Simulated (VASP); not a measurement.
# MgTe (P6_3mc) in VASP: a series of runs, part 3 of 3

VASP 6.6.1. Earlier steps stand in the parts before.

### 6 Band structure, LDA

POSCAR

```
MgTe
1.0
    4.5200000000      0.0000000000      0.0000000000
   -2.2600000000      3.9144348251      0.0000000000
    0.0000000000      0.0000000000      7.3300000000
Te Mg
2 2
Direct
    0.6666666667      0.3333333333      0.8850000000
    0.3333333333      0.6666666667      0.3850000000
    0.6666666667      0.3333333333      0.5000000000
    0.3333333333      0.6666666667      0.0000000000
```

INCAR.step1

```
PREC = Accurate ; ENCUT = 520
EDIFF = 1E-6 ; ISMEAR = -1
SIGMA = 0.05 ; LREAL = F
LASPH = T ; NELM = 100
ALGO = Fast ; ISIF = 2
LWAVE = F ; LCHARG = T
GGA = CA ; NBANDS = 16
```

KPOINTS.step1

```
Automatic mesh
0
Gamma
  7 7 4
```

INCAR.step2

```
PREC = Accurate ; ENCUT = 520
EDIFF = 1E-6 ; ISMEAR = 0
SIGMA = 0.05 ; LREAL = F
LASPH = T ; NELM = 100
ALGO = Fast ; ISIF = 2
LWAVE = F ; LCHARG = F
GGA = CA ; NBANDS = 16
ICHARG = 11
```

KPOINTS.step2

```
path GMKGALHA,LM,KH
10
line-mode
reciprocal
 0.0000000000  0.0000000000  0.0000000000  G
 0.5000000000  0.0000000000  0.0000000000  M

 0.5000000000  0.0000000000  0.0000000000  M
 0.3333333333  0.3333333333  0.0000000000  K

 0.3333333333  0.3333333333  0.0000000000  K
 0.0000000000  0.0000000000  0.0000000000  G

 0.0000000000  0.0000000000  0.0000000000  G
 0.0000000000  0.0000000000  0.5000000000  A

 0.0000000000  0.0000000000  0.5000000000  A
 0.5000000000  0.0000000000  0.5000000000  L

 0.5000000000  0.0000000000  0.5000000000  L
 0.3333333333  0.3333333333  0.5000000000  H

 0.3333333333  0.3333333333  0.5000000000  H
 0.0000000000  0.0000000000  0.5000000000  A

 0.5000000000  0.0000000000  0.5000000000  L
 0.5000000000  0.0000000000  0.0000000000  M

 0.3333333333  0.3333333333  0.0000000000  K
 0.3333333333  0.3333333333  0.5000000000  H
```

Potentials or basis: VASP PAW LDA potentials, release 64 (Te, Mg).

Run with:

```
cat potpaw_LDA.64/Te/POTCAR potpaw_LDA.64/Mg/POTCAR > POTCAR
cp INCAR.step1 INCAR
cp KPOINTS.step1 KPOINTS
mpirun -np 1 vasp_std > vasp.out
cp INCAR.step2 INCAR
cp KPOINTS.step2 KPOINTS
mpirun -np 1 vasp_std > vasp.out
```

It took 2.3 min on 1 thread of Intel Xeon Platinum 8259CL at 2.50GHz (Skylake/Cascade Lake), shared host; peak memory 0.32 GiB.

It converged, with:

```yaml
Band_gap_on_the_k_mesh: 2.34 eV, direct
Band_gap_along_the_path: 2.34 eV, direct
```

Levels at the corners of the path, in eV from the valence-band top:
```tsv
point	band 5	band 6	band 7	band 8	band 9	band 10	band 11	band 12
Γ	-0.66	-0.15	-0.15	0.00	2.34	2.75	5.11	5.11
M	-2.12	-1.43	-1.10	-0.61	2.89	3.69	4.14	5.42
M	-2.12	-1.43	-1.10	-0.61	2.89	3.69	4.14	5.42
K	-2.64	-1.60	-1.54	-1.54	3.32	5.69	5.69	5.92
K	-2.64	-1.60	-1.54	-1.54	3.32	5.69	5.69	5.92
Γ	-0.66	-0.15	-0.15	0.00	2.34	2.75	5.11	5.11
Γ	-0.66	-0.15	-0.15	0.00	2.34	2.75	5.11	5.11
A	-0.42	-0.42	-0.42	-0.42	3.29	3.29	5.36	5.36
A	-0.42	-0.42	-0.42	-0.42	3.29	3.29	5.36	5.36
L	-1.07	-1.07	-0.99	-0.99	3.03	3.03	4.04	4.04
L	-1.07	-1.07	-0.99	-0.99	3.03	3.03	4.04	4.04
H	-2.20	-2.20	-0.70	-0.70	3.74	3.74	4.97	4.97
H	-2.20	-2.20	-0.70	-0.70	3.74	3.74	4.97	4.97
A	-0.42	-0.42	-0.42	-0.42	3.29	3.29	5.36	5.36
L	-1.07	-1.07	-0.99	-0.99	3.03	3.03	4.04	4.04
M	-2.12	-1.43	-1.10	-0.61	2.89	3.69	4.14	5.42
K	-2.64	-1.60	-1.54	-1.54	3.32	5.69	5.69	5.92
H	-2.20	-2.20	-0.70	-0.70	3.74	3.74	4.97	4.97
```

Caveat: the log is that of the step along the path at fixed density, whose energy, stress, charges and moments have no meaning; spin-orbit coupling is left out, which moves the levels of the heavy elements.

### 7 The runs side by side

```tsv
level	potentials or basis	spin	k mesh	grid for exact exchange (PRECFOCK)	exchange at q = 0	further INCAR settings	screening parameter	mesh quality	gap on the mesh (eV)	pressure (GPa)	largest force (eV/Å)
r2SCAN50	VASP PAW PBE potentials, release 64 (Te, Mg)	off	4 × 4 × 2	Fast	truncated	ALGO = Normal; EDIFF = 1e-06	-	coarse	5.56	0.2	0.23
HSE06	VASP PAW PBE potentials, release 64 (Te, Mg)	off	4 × 4 × 2	Fast	-	ALGO = Normal; EDIFF = 1e-06	0.2 1/A	coarse	3.33	1.5	0.23
PBE	VASP PAW PBE potentials, release 64 (Te, Mg)	off	7 × 7 × 4	-	-	ALGO = Fast; EDIFF = 1e-06; NBANDS = 16	-	not flagged	2.55	-	-
PBE	VASP PAW PBE potentials, release 64 (Te, Mg)	SOC, no magnetisation	5 × 5 × 3	-	-	ALGO = Normal; EDIFF = 1e-06	-	not flagged	-	2.5	0.23
LDA	VASP PAW LDA potentials, release 64 (Te, Mg)	off	7 × 7 × 4	-	-	ALGO = Fast; EDIFF = 1e-06; NBANDS = 16	-	not flagged	2.34	-	-
```

Alike in all rows: task band structure; cell as given; cutoff (eV) 520; smearing fermi-dirac 0.05 eV.

Caveats: some runs use coarse meshes; spin-orbit coupling is left out, which moves the levels of the heavy elements (some runs); the PAW data sets were made with another functional, which shifts forces and pressure a little (some runs).

Absolute energies hang on the potentials; compare differences alone.
